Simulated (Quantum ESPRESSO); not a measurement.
# ZnSe (Stilleite) (F-43m) in Quantum ESPRESSO: settings compared, part 3 of 3

Quantum ESPRESSO 7.5. The steps go on from the part before.

## 6. Berry-phase polarisation, PBEsol (atoms moved at random, drawn with an rms of 0.05 Å)

Input file pw.in:

```
&CONTROL
  calculation = 'scf'
  prefix = 'pwscf'
  outdir = './tmp'
  pseudo_dir = './pseudo'
  tprnfor = .true.
  tstress = .true.
  disk_io = 'low'
/
&SYSTEM
  ibrav = 0
  celldm(1) = 8
  nat = 2
  ntyp = 2
  ecutwfc = 55
  ecutrho = 440
  nbnd = 20
  input_dft = 'pbesol'
  occupations = 'smearing'
  smearing = 'fd'
  degauss = 0.00367493
/
&ELECTRONS
  conv_thr = 4d-10
  electron_maxstep = 120
  mixing_beta = 0.5
/
ATOMIC_SPECIES
Se    78.9710 Se_pbe_v1.uspp.F.UPF
Zn    65.3800 Zn_pbe_v1.uspp.F.UPF
CELL_PARAMETERS alat
  0.0000000000000   0.6693882364956   0.6693882364956
  0.6693882364956   0.0000000000000   0.6693882364956
  0.6693882364956   0.6693882364956   0.0000000000000
ATOMIC_POSITIONS crystal
Se     0.7602630000    0.7467020000    0.7525120000
Zn    -0.0024100000   -0.0094920000   -0.0022460000
K_POINTS automatic
6 6 6 0 0 0
```

Input file scf2.in:

```
&CONTROL
  calculation = 'scf'
  prefix = 'pwscf'
  outdir = './tmp'
  pseudo_dir = './pseudo'
  tprnfor = .true.
  tstress = .true.
  disk_io = 'low'
/
&SYSTEM
  ibrav = 0
  celldm(1) = 8
  nat = 2
  ntyp = 2
  ecutwfc = 55
  ecutrho = 440
  nbnd = 20
  input_dft = 'pbesol'
  occupations = 'fixed'
/
&ELECTRONS
  conv_thr = 1d-11
  electron_maxstep = 120
  mixing_beta = 0.5
  startingpot = 'file'
  startingwfc = 'file'
/
ATOMIC_SPECIES
Se    78.9710 Se_pbe_v1.uspp.F.UPF
Zn    65.3800 Zn_pbe_v1.uspp.F.UPF
CELL_PARAMETERS alat
  0.0000000000000   0.6693882364956   0.6693882364956
  0.6693882364956   0.0000000000000   0.6693882364956
  0.6693882364956   0.6693882364956   0.0000000000000
ATOMIC_POSITIONS crystal
Se     0.7602630000    0.7467020000    0.7525120000
Zn    -0.0024100000   -0.0094920000   -0.0022460000
K_POINTS automatic
6 6 6 0 0 0
```

Input file berry1.in:

```
&CONTROL
  calculation = 'nscf'
  prefix = 'pwscf'
  outdir = './tmp'
  pseudo_dir = './pseudo'
  disk_io = 'low'
  lberry = .true.
  gdir = 1
  nppstr = 12
/
&SYSTEM
  ibrav = 0
  celldm(1) = 8
  nat = 2
  ntyp = 2
  ecutwfc = 55
  ecutrho = 440
  input_dft = 'pbesol'
  occupations = 'fixed'
  nosym = .true.
/
&ELECTRONS
  conv_thr = 1d-09
  electron_maxstep = 120
  mixing_beta = 0.5
  diago_david_ndim = 4
  startingwfc = 'random'
/
ATOMIC_SPECIES
Se    78.9710 Se_pbe_v1.uspp.F.UPF
Zn    65.3800 Zn_pbe_v1.uspp.F.UPF
CELL_PARAMETERS alat
  0.0000000000000   0.6693882364956   0.6693882364956
  0.6693882364956   0.0000000000000   0.6693882364956
  0.6693882364956   0.6693882364956   0.0000000000000
ATOMIC_POSITIONS crystal
Se     0.7602630000    0.7467020000    0.7525120000
Zn    -0.0024100000   -0.0094920000   -0.0022460000
K_POINTS automatic
12 6 6 0 0 0
```

Input file berry2.in:

```
&CONTROL
  calculation = 'nscf'
  prefix = 'pwscf'
  outdir = './tmp'
  pseudo_dir = './pseudo'
  disk_io = 'low'
  lberry = .true.
  gdir = 2
  nppstr = 12
/
&SYSTEM
  ibrav = 0
  celldm(1) = 8
  nat = 2
  ntyp = 2
  ecutwfc = 55
  ecutrho = 440
  input_dft = 'pbesol'
  occupations = 'fixed'
  nosym = .true.
/
&ELECTRONS
  conv_thr = 1d-09
  electron_maxstep = 120
  mixing_beta = 0.5
  diago_david_ndim = 4
  startingwfc = 'random'
/
ATOMIC_SPECIES
Se    78.9710 Se_pbe_v1.uspp.F.UPF
Zn    65.3800 Zn_pbe_v1.uspp.F.UPF
CELL_PARAMETERS alat
  0.0000000000000   0.6693882364956   0.6693882364956
  0.6693882364956   0.0000000000000   0.6693882364956
  0.6693882364956   0.6693882364956   0.0000000000000
ATOMIC_POSITIONS crystal
Se     0.7602630000    0.7467020000    0.7525120000
Zn    -0.0024100000   -0.0094920000   -0.0022460000
K_POINTS automatic
6 12 6 0 0 0
```

Input file berry3.in:

```
&CONTROL
  calculation = 'nscf'
  prefix = 'pwscf'
  outdir = './tmp'
  pseudo_dir = './pseudo'
  disk_io = 'low'
  lberry = .true.
  gdir = 3
  nppstr = 12
/
&SYSTEM
  ibrav = 0
  celldm(1) = 8
  nat = 2
  ntyp = 2
  ecutwfc = 55
  ecutrho = 440
  input_dft = 'pbesol'
  occupations = 'fixed'
  nosym = .true.
/
&ELECTRONS
  conv_thr = 1d-09
  electron_maxstep = 120
  mixing_beta = 0.5
  diago_david_ndim = 4
  startingwfc = 'random'
/
ATOMIC_SPECIES
Se    78.9710 Se_pbe_v1.uspp.F.UPF
Zn    65.3800 Zn_pbe_v1.uspp.F.UPF
CELL_PARAMETERS alat
  0.0000000000000   0.6693882364956   0.6693882364956
  0.6693882364956   0.0000000000000   0.6693882364956
  0.6693882364956   0.6693882364956   0.0000000000000
ATOMIC_POSITIONS crystal
Se     0.7602630000    0.7467020000    0.7525120000
Zn    -0.0024100000   -0.0094920000   -0.0022460000
K_POINTS automatic
6 6 12 0 0 0
```

Potentials or basis: SSSP 1.3 efficiency PBE.

Launch:

```console
OMP_NUM_THREADS=1 pw.x -in pw.in > pw.out
OMP_NUM_THREADS=1 pw.x -in scf2.in > scf2.out
OMP_NUM_THREADS=1 pw.x -in berry1.in > berry1.out
OMP_NUM_THREADS=1 pw.x -in berry2.in > berry2.out
OMP_NUM_THREADS=1 pw.x -in berry3.in > berry3.out
```

pw.out:

```text
This program is part of the open-source Quantum ESPRESSO suite
     for quantum simulation of materials; please cite
         "P. Giannozzi et al., J. Phys.:Condens. Matter 21 395502 (2009);
         "P. Giannozzi et al., J. Phys.:Condens. Matter 29 465901 (2017);
         "P. Giannozzi et al., J. Chem. Phys. 152 154105 (2020);
     in publications or presentations arising from this work. More details at

     IMPORTANT: XC functional enforced from input :
     Exchange-correlation= PBESOL
                           (   1   4  10   8   0   0   0)
     Any further DFT definition will be discarded
     Please, verify this is what you really want

     G-vector sticks info
     --------------------
     sticks:   dense  smooth     PW     G-vecs:    dense   smooth      PW
     Sum        1735     859    253                47831    16865    2741

     Using Slab Decomposition

     bravais-lattice index     =            0
[... 90 lines left out ...]
     ethr =  3.49E-04,  avg # of iterations =  1.4

     total energy              =    -504.44817172 Ry
     estimated scf accuracy    <       0.09040730 Ry
[... 43 lines left out ...]
     iteration #  8     ecut=    55.00 Ry     beta= 0.50
     Davidson diagonalization with overlap
     ethr =  4.77E-10,  avg # of iterations =  3.3

     End of self-consistent calculation

     Number of k-points >= 100: set verbosity='high' to print the bands.

     the Fermi energy is     6.8586 ev

!    total energy              =    -504.47901024 Ry
     estimated scf accuracy    <          2.0E-10 Ry
     smearing contrib. (-TS)   =      -0.00000002 Ry
     internal energy E=F+TS    =    -504.47901021 Ry

     The total energy is F=E-TS. E is the sum of the following terms:
     one-electron contribution =    -469.66442620 Ry
     hartree contribution      =     240.87260678 Ry
     xc contribution           =     -71.11244411 Ry
     ewald contribution        =    -204.57474668 Ry

     convergence has been achieved in   8 iterations

     Forces acting on atoms (cartesian axes, Ry/au):

     atom    1 type  1   force =    -0.00869722   -0.01180757   -0.01255761
     atom    2 type  2   force =     0.00869722    0.01180757    0.01255761

     Total force =     0.027304     Total SCF correction =     0.000019

     Computing stress (Cartesian axis) and pressure

          total   stress  (Ry/bohr**3)                   (kbar)     P=       -9.31
  -0.00006139   0.00007323   0.00006883           -9.03       10.77       10.13
   0.00007323  -0.00006392   0.00005067           10.77       -9.40        7.45
   0.00006883   0.00005067  -0.00006463           10.13        7.45       -9.51

=------------------------------------------------------------------------------=
   JOB DONE.
=------------------------------------------------------------------------------=
```

scf2.out:

```text
This program is part of the open-source Quantum ESPRESSO suite
     for quantum simulation of materials; please cite
         "P. Giannozzi et al., J. Phys.:Condens. Matter 21 395502 (2009);
         "P. Giannozzi et al., J. Phys.:Condens. Matter 29 465901 (2017);
         "P. Giannozzi et al., J. Chem. Phys. 152 154105 (2020);
[... 149 lines left out ...]
   0.00007323  -0.00006296   0.00005067           10.77       -9.26        7.45
   0.00006883   0.00005067  -0.00006366           10.13        7.45       -9.37

=------------------------------------------------------------------------------=
   JOB DONE.
=------------------------------------------------------------------------------=
```

berry1.out:

```text
This program is part of the open-source Quantum ESPRESSO suite
     for quantum simulation of materials; please cite
         "P. Giannozzi et al., J. Phys.:Condens. Matter 21 395502 (2009);
         "P. Giannozzi et al., J. Phys.:Condens. Matter 29 465901 (2017);
         "P. Giannozzi et al., J. Chem. Phys. 152 154105 (2020);
[... 150 lines left out ...]

        The polarization direction is:  ( 0.00000 , 0.70711 , 0.70711 )

               ==================================================

=------------------------------------------------------------------------------=
   JOB DONE.
=------------------------------------------------------------------------------=
```

It took 4.2 min on 1 thread of Intel Xeon Platinum 8488C (Sapphire Rapids), shared host; peak memory 0.27 GiB.

Results:

| Item | Value |
| --- | --- |
| Free energy | -6863.7866 eV |
| Pressure | -0.9 GPa |
| Largest force | 0.496 eV/Å |
| Band gap on the k mesh | 1.07 eV, direct |

Forces on the atoms (eV/Å):
```
Se  -0.224 -0.303 -0.323
Zn   0.224  0.303  0.323
```

Levels at points of the mesh, in eV from the valence-band top:
```csv
k point,band 10,band 11,band 12,band 13,band 14,band 15,band 16,band 17
"(0.00, 0.00, 0.00)",-6.24,-0.18,-0.03,0.00,1.07,5.62,5.63,5.76
"(0.00, 0.00, -0.50)",-6.08,-5.32,-1.07,-0.81,2.33,6.00,6.45,8.31
"(0.00, -0.50, -0.50)",-6.07,-4.87,-2.28,-2.27,2.75,3.30,10.51,11.04
"(0.50, 0.50, 0.50)",-6.11,-5.54,-0.99,-0.94,2.49,6.27,6.37,8.40
"(-0.50, 0.00, 0.00)",-6.07,-5.26,-1.05,-0.82,2.28,5.99,6.39,8.28
"(0.00, -0.50, 0.00)",-6.08,-5.31,-1.07,-0.81,2.32,5.99,6.44,8.30
"(-0.50, 0.00, -0.50)",-6.07,-4.86,-2.30,-2.26,2.74,3.31,10.51,11.01
"(-0.50, -0.50, 0.00)",-6.07,-4.86,-2.30,-2.25,2.74,3.31,10.51,11.00
```

Berry-phase polarisation along the lattice vectors (C/m²): 0.668, 0.687, 0.691; quanta: 2.822, 2.822, 2.822

Berry phases in units of 2π:
| direction | ionic | electronic | their sum is defined modulo |
| --- | --- | --- | --- |
| a1 | 0.513 | -0.040 | 2 |
| a2 | 0.290 | 0.196 | 2 |
| a3 | 0.470 | 0.019 | 2 |

Caveat: the potentials were made for another functional, which shifts forces and pressure.

## 7. Summary

| task | level | potentials or basis | cell | k mesh | cutoff (eV) | k points per string | gap on the mesh (eV) | pressure (GPa) |
| --- | --- | --- | --- | --- | --- | --- | --- | --- |
| dielectric tensor | WC | unnamed-code NC SR PBE | as given | 4 × 4 × 4, shifted | 1170 | - | - | -1.4 |
| dielectric tensor | BLYP | unnamed-code NC SR PBE | as given | 4 × 4 × 4, shifted | 1170 | - | - | 4.8 |
| dielectric tensor | AM05 | unnamed-code NC SR PBE | as given | 4 × 4 × 4, shifted | 1170 | - | - | -1.0 |
| Berry-phase polarisation | WC | JTH 2.0 PBE | relaxed | 6 × 6 × 6 | 735 | 12 × 12 × 12 | 1.13 | -1.1 |
| Berry-phase polarisation | PBEsol | SSSP 1.3 efficiency PBE | atoms moved at random, drawn with an rms of 0.05 Å | 6 × 6 × 6 | 748 | 12 × 12 × 12 | 1.07 | -0.9 |

Alike in all rows: no spin polarisation; smearing fermi-dirac 0.05 eV.

Caveats: the potentials were made for another functional, which shifts forces and pressure; the cell is more than 3 GPa from zero pressure, which shifts response properties (some runs).

Absolute energies hang on the potentials; compare differences alone.

## 8. Against experiment

Step 2. Measured high-frequency dielectric constant of ZnSe: 5.9 (a printed reference work, textbook). This calculation gives 7.65 (+29.7 %).

Step 3. A measured high-frequency dielectric constant of ZnSe is 5.9 (a printed reference work, textbook); the calculated 7.37 misses it by +24.9 %.

Step 4. Measured high-frequency dielectric constant of ZnSe: 5.9 (a printed reference work, textbook). This calculation gives 7.45 (+26.2 %).

Step 5. A measured gap of ZnSe is 2.695 eV (an exciton energy, a little under the gap; 300 K; “Alloy Disordering Effects on the Thermal Conductivity and Energy Gap Temperature Dependence of Cd1−xZnxSe Ternary Crystals Grown by the Bridgman Method”, 2023, pmc:10253836); the calculated 1.13 eV misses it by -1.57 eV. So large a miss can be the level of theory's own, or it may mean another phase, state or a wrong row. Spin-orbit coupling on Se is left out. The value is that of WC, without temperature or zero-point motion. Semilocal functionals fall short of measured gaps as a rule.
